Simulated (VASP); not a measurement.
The system is IrRu.

```xyz
2
Lattice="2.7249 0.0000 0.0000 -1.3625 2.3598 0.0000 0.0000 0.0000 4.3307" Properties=species:S:1:pos:R:3 pbc="T T T"
Ir    0.0000    0.0000    2.1653
Ru    1.3625    0.7866    0.0000
```

The cell comes from a database or a generator and needn't be the stable form of this composition.

| Quantity | Value |
| --- | --- |
| Program | VASP 6.6.1 |
| Task | relaxation of cell and atoms |
| Functional | PBEsol |
| Potentials or basis | VASP PAW PBE potentials, release 64 (Ir, Ru_pv) |
| Cutoff | 600 eV |
| k mesh | 10 × 10 × 6 |
| Occupations | fermi-dirac, width 0.05 eV |
| Spin | no spin polarisation |

At the start: pressure -5.8 GPa; volume 13.92 Å³/atom.

Problem. How do energy, volume and symmetry change on relaxing?

Solution. Over 7 steps the energy falls by 4.2 meV/atom and the volume is 13.69 Å³/atom (-1.7 %); space group P-6m2 (No. 187, to 0.05 Å).

The path:
```tsv
step	energy change (eV)	largest force (eV/Å)	pressure (GPa)	volume (Å³)
1	0.0000	0.0000	-5.82	27.85
2	0.1038	0.0000	24.74	25.86
3	-0.0084	0.0000	-0.14	27.41
4	-0.0084	0.0000	0.01	27.40
5	-0.0084	0.0000	0.13	27.39
6	-0.0084	0.0000	0.11	27.39
7	-0.0085	0.0000	0.13	27.39
```

Final structure:
```
Ir Ru
1.0
     2.70771    0.00000    0.00000
    -1.35386    2.34495    0.00000
     0.00000    0.00000    4.31320
Ir Ru
1 1
Direct
  0.00000 0.00000 0.50000
  0.66667 0.33333 0.00000
```

Caveat: the PAW data sets were made with another functional, which shifts forces and pressure a little.

Cost: the PBEsol cell relaxation behind this (2 atoms in its input) took 82 s on one MPI rank of Intel Xeon Platinum 8488C (Sapphire Rapids). Launch command: `mpirun -np 1 vasp_std > vasp.out`. The host was shared with other jobs.
